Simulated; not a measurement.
# Si: stiffness from a series of strains

```xyz
2
Lattice="0.0000 2.7155 2.7155 2.7155 0.0000 2.7155 2.7155 2.7155 0.0000" Properties=species:S:1:pos:R:3 pbc="T T T"
Si    2.7155    2.7155    2.7155
Si    4.0732    4.0732    4.0732
```

Atom numbers follow the list: Si1, Si2.

The structure is an experimental refinement, used without relaxation.

The calculation used DFT, PBE, all-electron LAPW, scalar-relativistic.

Settings: a Γ-centred 11×11×11 k mesh, Fermi–Dirac smearing of 0.08 eV, basis error target 0.25 meV/atom, no spin polarisation.

The strain is applied along the Cartesian axes of the cell as listed (the other components stay zero). Fractional coordinates are held (clamped ions).

σ is the change of stress from the unstrained cell, whose pressure is 1.97 GPa (positive in compression); in σ tension is positive, so slopes are stress–strain coefficients at that pressure.

Only quantities that a quadratic follows smoothly over the whole series are listed; rougher ones are left out.

```csv
εxx = εyy,σzz (GPa),σxx (GPa)
-0.0300,-4.62,-7.66
-0.0200,-2.91,-4.91
-0.0100,-1.37,-2.35
0.0000,0.00,0.00
0.0200,2.32,4.15
0.0300,3.30,5.97
```

(1) Fit the series and read off the stiffness at zero strain.

(2) One run, at εxx = εyy = 0.0100, is withheld. Predict its row.

Answers

(1) Least-squares fits y = p0 + p1 x + p2 x² to the rows give σzz (GPa): p1 = 132, p2 = -740; σxx (GPa): p1 = 227, p2 = -940. So 2 C12 = 132 GPa and C11 + C12 = 227 GPa.

(2) The fits give 1.25, 2.18; the run gave 1.23, 2.17.

Cost: 7 timed runs behind this (inputs of 2 atoms) needed 7 to 12 s of wall time each (median 12 s), on one thread of Intel Xeon 6975P-C (Granite Rapids) or Intel Xeon Platinum 8488C (Sapphire Rapids), where recorded. Launch command of the longest: `dft run input.yaml --threads 1 --pin off --max-ram 3072MiB --backend cpu --events-out ev --progress --plain --runs-dir out`. Some hosts were shared with other jobs. The program was a development build.
